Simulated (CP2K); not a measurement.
# V under changes of volume

One of the cells (13.872 Å³/atom); the others are scaled copies at fixed shape and fractional positions:

```xyz
2
Lattice="2.6043 0.0000 0.0000 -1.3021 2.2554 0.0000 0.0000 0.0000 4.7233" Properties=species:S:1:pos:R:3 pbc="T T T"
V     0.0000    1.5036    1.1808
V     1.3021    0.7518    3.5425
```

This isn't the form of V at room conditions, which is bcc.

```yaml
Program: CP2K 2026.2
Functional: PBEsol
Potentials_or_basis: POTENTIAL_UZH V GTH-PBE-q13; TZVP-MOLOPT-PBE-GTH basis
Density_cutoff: 6123 eV
k_mesh: 12 × 12 × 6
Occupations: fermi-dirac, width 0.05 eV
Spin: collinear spin, ferromagnetic start
Starting_moments: "[2.0, 2.0] μB"
```

| volume (Å³/atom) | energy over the lowest point (meV/atom) | pressure (GPa) |
| --- | --- | --- |
| 13.039 | ? | ? |
| 13.317 | 0.00 | 1.1 |
| 13.594 | 1.70 | -2.7 |
| 13.872 | 9.27 | -6.1 |
| 14.149 | 22.92 | -9.2 |
| 14.427 | 41.68 | -12.0 |
| 14.704 | 65.07 | -14.6 |

Question: What does the run at 13.039 Å³/atom give?

Answer: Energy over the lowest point 5.26 meV/atom; pressure 5.3 GPa.

Worked out: A Birch-Murnaghan fit of order 3 (a polynomial in V^(-2/3)) to the other rows has its minimum at 13.39 Å³/atom with B0 = V·E''(V) = 186 GPa and B' = 3.3 at fixed shape and positions, which overstates the stiffness. It gives 5.31 meV/atom at 13.039 Å³/atom, against the run's 5.26, and -dE/dV = 5.1 GPa, against 5.3.

Energies are extrapolated to zero smearing.

Caveats: the potentials were made for another functional, which shifts forces and pressure; the basis of atomic orbitals isn't converged, which shifts pressures, moduli and gaps.

Cost: 7 timed runs behind this (PBEsol single point; inputs of 2 atoms) took 2.4 to 3.9 min of wall time each (median 2.8 min), on one thread of Arm Neoverse V2. Launch command: `OMP_NUM_THREADS=1 cp2k.psmp -i v_eos.inp -o v_eos.out`. The hosts were shared, so the times are rough.
